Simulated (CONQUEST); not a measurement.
## GaSb under changes of volume

One of the cells (28.625 Å³/atom); the others are scaled copies at fixed shape and fractional positions:

```
Sb Ga
1.0
     4.32608    0.00000    0.00000
     0.00000    4.32608    0.00000
     0.00000    0.00000    6.11800
Sb Ga
2 2
Direct
  0.00000 0.50000 0.25000
  0.50000 0.00000 0.75000
  0.00000 0.00000 0.00000
  0.50000 0.50000 0.50000
```

* Program: CONQUEST 1.3
* Functional: PBE
* Potentials or basis: PseudoDojo NC PBE, SZP, grid of 48 × 48 × 60 points
* k mesh: 6 × 6 × 5
* Occupations: fermi-dirac, width 0.05 eV
* Spin: no spin polarisation

```csv
volume (Å³/atom),energy over the lowest point (meV/atom),pressure (GPa),gap on the mesh (eV)
26.907,112.06,9.4,0.86
27.480,?,?,?
28.052,55.99,6.2,0.50
28.625,36.14,5.0,0.31
29.197,20.28,3.9,0.14
29.770,8.26,2.8,none
30.342,0.00,1.8,none
```

Problem. What does the run at 27.480 Å³/atom give?

Solution. Energy over the lowest point 81.09 meV/atom; pressure 7.9 GPa; gap on the mesh 0.69 eV.

Worked out: A Birch-Murnaghan fit of order 3 (a polynomial in V^(-2/3)) to the other rows has no minimum within the range. It gives 81.21 meV/atom at 27.480 Å³/atom, against the run's 81.09, and -dE/dV = 7.8 GPa, against 7.9.

Energies are extrapolated to zero smearing.

Caveats: the atomic basis is small; the basis of atomic orbitals isn't converged, which shifts pressures, moduli and gaps; the run breaks the cell's symmetry a little (some runs); spin-orbit coupling is left out, which moves the levels of the heavy elements (some runs); an odd mesh through Γ misses points on the zone boundary, where band edges often lie (some runs).

A gap of «none» marks a metal or a gap under the smearing width.

Time and hardware: 7 timed runs behind this (PBE equation of state) took 36 to 38 s of wall time each (median 37 s), on one thread of Intel Xeon Platinum 8488C (Sapphire Rapids). Launch command: `Conquest`. The hosts were shared, so the times are rough.
